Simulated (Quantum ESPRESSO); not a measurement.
## CuPd (Skaergaardite) under changes of volume

One of the cells (13.339 Å³/atom); the others are scaled copies at fixed shape and fractional positions:

```
Pd Cu
1.0
     2.98800    0.00000    0.00000
     0.00000    2.98800    0.00000
     0.00000    0.00000    2.98800
Pd Cu
1 1
Cartesian
  1.4940 1.4940 1.4940
  0.0000 0.0000 0.0000
```

- Program: Quantum ESPRESSO 7.5
- Functional: r2SCAN
- Potentials or basis: SG15 PBE 1.2
- Cutoff: 1197 eV
- Density cutoff: 4789 eV
- k mesh: 7 × 7 × 7
- Occupations: fermi-dirac, width 0.05 eV
- Spin: no spin polarisation

```tsv
volume (Å³/atom)	energy over the lowest point (meV/atom)	pressure (GPa)
12.538	21.05	10.4
12.805	7.30	5.9
13.072	0.56	2.0
13.339	0.00	-1.5
13.605	4.87	-4.5
13.872	?	?
14.139	28.34	-9.6
```

Question: What does the run at 13.872 Å³/atom give?

Answer: Energy over the lowest point 14.50 meV/atom; pressure -7.2 GPa.

Worked out: A Birch-Murnaghan fit of order 3 (a polynomial in V^(-2/3)) to the other rows has its minimum at 13.23 Å³/atom with B0 = V·E''(V) = 170 GPa and B' = 5.4. It gives 14.50 meV/atom at 13.872 Å³/atom, against the run's 14.50, and -dE/dV = -7.1 GPa, against -7.2.

Energies are extrapolated to zero smearing.

Caveats: the potentials were made for another functional, which shifts forces and pressure.

Time and hardware: 7 timed runs behind this (r2SCAN single point; inputs of 2 atoms) needed 86 s to 1.7 min of wall time each (median 99 s), on 2 MPI ranks of AMD EPYC 9R45 (Zen 5). Launch command: `OMP_NUM_THREADS=1 mpirun -n 2 pw.x -nk 2 -in pw.in > pw.out`. The hosts were shared with other jobs.
